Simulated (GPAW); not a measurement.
The system is Te.

```
CELL_PARAMETERS angstrom
4.45400 0.00000 0.00000
-2.22700 3.85728 0.00000
0.00000 0.00000 5.92400
ATOMIC_POSITIONS crystal
Te 0.73100 0.73100 0.00000
Te 0.00000 0.26900 0.66667
Te 0.26900 0.00000 0.33333
```

| Property | Result |
| --- | --- |
| Program | GPAW 26.7.0 |
| Task | relaxation of cell and atoms |
| Functional | PBE |
| Dispersion | D3(BJ) |
| Potentials or basis | GPAW PAW data sets (gpaw-data 1.2.1) |
| Cutoff | 600 eV |
| Basis | pw |
| k mesh | 5 × 5 × 3 |
| Occupations | fermi-dirac, width 0.05 eV |
| Spin | no spin polarisation |

At the start: pressure -1.1 GPa; volume 33.93 Å³/atom.

Q: Where does the relaxation end?

A: Over 22 steps the energy falls by 12.1 meV/atom and the volume is 31.98 Å³/atom (-5.7 %); space group P3_121 (No. 152, to 0.05 Å).

The path:
```
step  energy change (eV)  largest force (eV/Å)  pressure (GPa)  volume (Å³)
   1              0.0000                0.1272           -1.06       101.78
   2             -0.0020                0.1310           -0.99       101.55
   3             -0.0055                0.1373           -0.85       101.11
   4             -0.0102                0.1436           -0.67       100.49
   5             -0.0153                0.1464           -0.45        99.75
   6             -0.0203                0.1417           -0.23        98.95
   7             -0.0249                0.1265           -0.04        98.16
   8             -0.0289                0.0998            0.08        97.44
   9             -0.0322                0.0590            0.14        96.76
  10             -0.0343                0.0073            0.11        96.19
  11             -0.0344                0.0456            0.02        95.74
  12             -0.0345                0.0452            0.02        95.74
  13             -0.0346                0.0437            0.02        95.74
  14             -0.0347                0.0417            0.02        95.75
  15             -0.0348                0.0390            0.03        95.75
  16             -0.0350                0.0354            0.03        95.76
  17             -0.0352                0.0315            0.03        95.77
  18             -0.0354                0.0271            0.03        95.79
  19             -0.0356                0.0217            0.04        95.81
  20             -0.0358                0.0161            0.03        95.84
  21             -0.0360                0.0091            0.03        95.89
  22             -0.0362                0.0020            0.01        95.94
```

Final structure:
```
CELL_PARAMETERS angstrom
4.32331 0.00001 0.00000
-2.16165 3.74410 0.00000
0.00001 0.00000 5.92701
ATOMIC_POSITIONS crystal
Te 0.71550 0.71550 0.00000
Te 0.00000 0.28450 0.66667
Te 0.28450 0.00000 0.33333
```

Caveat: the real-space grid changes only in steps as the cell moves.

The PBE+D3(BJ) cell relaxation behind this (3 atoms in its input) took 3.8 min (wall time) on one thread of Intel Xeon 6975P-C (Granite Rapids). The host was shared with other jobs.
